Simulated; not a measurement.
Method: DFT PBE, scalar-relativistic, plane waves, PAW. All cells share a 420 eV cutoff and Γ-centred k meshes spaced at most about 0.3 Å⁻¹ (2π included). No spin polarisation.

Each guess is relaxed in cell and atoms at zero pressure, on a coarse mesh first where it starts far from rest and then on a converged one. The steps can't lower the symmetry of the start, but it can rise. Energies are static (0 K, no zero-point motion).

This guess for La2S3 isn't its lowest structure:

```cif
data_structure
_symmetry_space_group_name_H-M 'P 1'
_symmetry_Int_Tables_number 1
_cell_length_a 4.8001
_cell_length_b 4.8001
_cell_length_c 7.6574
_cell_angle_alpha 90.000
_cell_angle_beta 90.000
_cell_angle_gamma 120.000
_cell_volume 152.80
loop_
_atom_site_label
_atom_site_type_symbol
_atom_site_fract_x
_atom_site_fract_y
_atom_site_fract_z
_atom_site_occupancy
La1 La 0.33333 0.66667 0.16483 1
La2 La 0.66667 0.33333 0.83517 1
S1 S 0.33333 0.66667 0.58028 1
S2 S 0.66667 0.33333 0.41972 1
S3 S 0.00000 0.00000 0.00000 1
```

Q: Where does the relaxation end?

A: P-3m1 at 30.6 Å³/atom → P-3m1 (La2O3 (A sesquioxide) type) at 26.9 Å³/atom. Conventional cell: a = 4.652 Å, c = 7.176 Å. La is surrounded by 4 S at 2.80–2.92 Å and 3 S at 3.19 Å; around S on a site of symmetry 3m lie 4 La at 2.80–2.92 Å, 3 S at 3.42 Å and 3 S at 3.69 Å; S on a site of symmetry -3m is surrounded by 6 La at 3.19 Å and 6 S at 3.69 Å.

```
CELL_PARAMETERS angstrom
4.65161 0.00000 0.00000
-2.32581 4.02841 0.00000
0.00000 0.00000 7.17642
ATOMIC_POSITIONS crystal
La 0.33333 0.66667 0.24038
La 0.66667 0.33333 0.75962
S 0.33333 0.66667 0.64720
S 0.66667 0.33333 0.35280
S 0.00000 0.00000 0.00000
```

Q: Compare it with the lowest La2S3 structure at this level.

A: It lies 48 meV/atom above the lowest of the 7 forms computed, a structure that the Crystallography Open Database (COD) lists. Space group Pnma (No. 62), orthorhombic, a = 7.623 Å, b = 4.163 Å, c = 15.896 Å. Around La on its first site lie 8 S at 2.88–3.17 Å; around La on its second site lie 7 S at 2.89–3.08 Å; S on its first site has 5 La at 2.92–3.02 Å and 1 S at 3.20 Å; around S on its second site lie 5 La at 2.88–3.06 Å and 1 S at 3.20 Å; 1 more site not described. That form has 25.2 Å³/atom and a gap of 1.03 eV on its mesh; the guess's end has 2.25 eV. Counting S atoms around La (those within 1.25 times the shortest such distance or 1.15 times the sum of covalent radii; a plus sign parts nearer from farther groups; a slash parts the counts of unlike sites), the guess's end has La 4+3 and the lowest form has La 7/8. Shaken at random and relaxed again, the guess's end came back.

Kohn–Sham gaps at this level usually fall short of measured ones. Some types were kept out of the candidates beforehand, so the set may lack a known form.
